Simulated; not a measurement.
## How far is PAW off for BPd$_{2}$?

```xyz
6
Lattice="4.6918 0.0000 0.0000 0.0000 5.1271 0.0000 0.0000 0.0000 3.1096" Properties=species:S:1:pos:R:3 pbc="T T T"
B     0.0000    0.0000    0.0000
B     2.3459    2.5636    1.5548
Pd    1.1729    1.7683    0.0000
Pd    3.5188    3.3588    0.0000
Pd    3.5188    0.7953    1.5548
Pd    1.1729    4.3318    1.5548
```

Atom numbers follow the list: B1, B2, Pd3, Pd4, Pd5, Pd6.

The geometry is COD entry 1511294, unchecked; take it as a test cell.

Spin polarisation is left out, and whether a magnetic state lies lower isn't shown here.

Levels of theory: DFT, PBE, PAW with the program's default frozen-core files, scalar-relativistic; DFT, PBE, all-electron LAPW, scalar-relativistic.

For PAW: a Γ-centred 7×6×10 k mesh, Fermi–Dirac smearing of 0.05 eV, cutoff 420 eV, no spin polarisation. LAPW targets a basis error of 1 meV/atom. The runs share mesh, smearing and spin set-up. Plane-wave (PAW) pressures include the program's estimate of the Pulay term.

Stress and pressure are positive in compression.

Levels count from the Fermi level.

PAW results:

```json
{"quantity": "pressure (GPa)", "PAW": "6.37"}
{"quantity": "stress xx (GPa)", "PAW": "6.69"}
{"quantity": "stress yy (GPa)", "PAW": "5.96"}
{"quantity": "stress zz (GPa)", "PAW": "6.47"}
{"quantity": "force on Pd3, x (eV/Å)", "PAW": "0.048"}
{"quantity": "highest filled level at Γ (eV)", "PAW": "-0.176"}
{"quantity": "lowest empty level at Γ (eV)", "PAW": "0.729"}
{"quantity": "highest filled level at S (eV)", "PAW": "-1.565"}
{"quantity": "lowest empty level at S (eV)", "PAW": "4.196"}
{"quantity": "highest filled level at Z (eV)", "PAW": "-1.502"}
{"quantity": "lowest empty level at Z (eV)", "PAW": "1.451"}
```

**Question.** What does all-electron LAPW give for the same quantities?

**Answer.** 
```json
{"quantity": "pressure (GPa)", "LAPW": "6.35"}
{"quantity": "stress xx (GPa)", "LAPW": "6.67"}
{"quantity": "stress yy (GPa)", "LAPW": "5.92"}
{"quantity": "stress zz (GPa)", "LAPW": "6.45"}
{"quantity": "force on Pd3, x (eV/Å)", "LAPW": "0.047"}
{"quantity": "highest filled level at Γ (eV)", "LAPW": "-0.176"}
{"quantity": "lowest empty level at Γ (eV)", "LAPW": "0.725"}
{"quantity": "highest filled level at S (eV)", "LAPW": "-1.567"}
{"quantity": "lowest empty level at S (eV)", "LAPW": "4.197"}
{"quantity": "highest filled level at Z (eV)", "LAPW": "-1.497"}
{"quantity": "lowest empty level at Z (eV)", "LAPW": "1.454"}
```

Run times: of two timed runs behind this (inputs of 6 atoms), the shorter took 33 s of wall time and the longer 2.2 min, on 2 threads (processor not recorded). The program was a development build.
